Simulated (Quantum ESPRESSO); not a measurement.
ScBi:

```
CELL_PARAMETERS angstrom
0.00000 3.01210 3.01210
3.01210 0.00000 3.01210
3.01210 3.01210 0.00000
ATOMIC_POSITIONS crystal
Bi 0.00000 0.00000 0.00000
Sc 0.50000 0.50000 0.50000
```

The cell comes from a database or a generator and needn't be the stable form of this composition.

```yaml
Program: Quantum ESPRESSO 7.5
Task: single point
Functional: PBE
Potentials_or_basis: SSSP 1.3 efficiency PBE
Cutoff: 816 eV
Density_cutoff: 5987 eV
k_mesh: 8 × 8 × 8
Occupations: fermi-dirac, width 0.05 eV
Spin: no spin polarisation
```

On this cell: pressure 0.1 GPa; largest force zero by symmetry; band gap on the k mesh none (metal or under the smearing width).

The same run follows on a disturbed copy (atoms moved at random, drawn with an rms of 0.05 Å):

```
Bi Sc
1.0
     0.00000    3.01210    3.01210
     3.01210    0.00000    3.01210
     3.01210    3.01210    0.00000
Bi Sc
1 1
Direct
  0.99053 0.00036 0.00916
  0.50613 0.49497 0.49870
```

Problem. What changes?

Solution. The energy (extrapolated to zero smearing) moves by +4.0 meV/atom; pressure 0.2 GPa; largest force 0.271 eV/Å; band gap on the k mesh none (metal or under the smearing width).

Forces on the atoms (eV/Å):
```
Bi  -0.220  0.071  0.141
Sc   0.220 -0.071 -0.141
```

Stress tensor (GPa, compression positive):
```
 0.25  0.03  0.05
 0.03  0.10 -0.02
 0.05 -0.02  0.15
```

Caveats: spin-orbit coupling is left out, which moves the levels of the heavy elements.

Run times: of two timed runs behind this (PBE single point; inputs of 2 atoms), the shorter took 39 s of wall time and the longer 4.1 min, on one thread of Arm Neoverse V1. Launch command of the longer: `OMP_NUM_THREADS=1 pw.x -in pw.in > pw.out`. The hosts were shared with other jobs, which can slow a run.
